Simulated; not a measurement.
**KHO, one structure, two calculations**

Cell: a Materials Project structure (computed, not necessarily an observed phase).

Space group P2_1/c (No. 14); a = 5.6468, b = 3.9683, c = 7.8519 Å, β = 112.62°.

```csv
site,Wyckoff,site symmetry,x,y,z
K,4e,1,0.7203,0.2464,0.4348
H,4e,1,0.0664,0.3875,0.2656
O,4e,1,0.2074,0.2289,0.2874
```

One atom of each set is listed.

First run. The numbers come from a DFT calculation (PBE, plane waves and PAW, scalar-relativistic, 420 eV cutoff, Γ-centred 5×6×3 k-points, Fermi–Dirac smearing 0.02 eV).

```csv
site,V_zz (10²¹ V/m²),η
K,-1.34,0.44
H,3.83,0.01
O,11.42,0.08
```

Second run. The same atoms and settings, except that the cutoff is 550 eV.

Q: What does the second run give?

A: 

```tsv
site	V_zz	η	change of V_zz
K	-1.34	0.44	0.00
H	3.79	0.01	-0.04
O	11.43	0.08	+0.01
```

The largest change of V_zz is on H, from 3.83 to 3.79. In per cent, |V_zz| changes by 0 on K, -1 on H, 0 on O (all sites that start above 0.5).

The largest force is 0.3 eV/Å, so the atoms aren't at the calculated equilibrium and relaxing them would move these values.

Run times: of two timed runs behind this (inputs of 12 atoms), the shorter took 24 s of wall time and the longer 32 s, on one thread of Intel Xeon Platinum 8375C (Ice Lake). The hosts were shared, so the times are rough. The program was a development build.
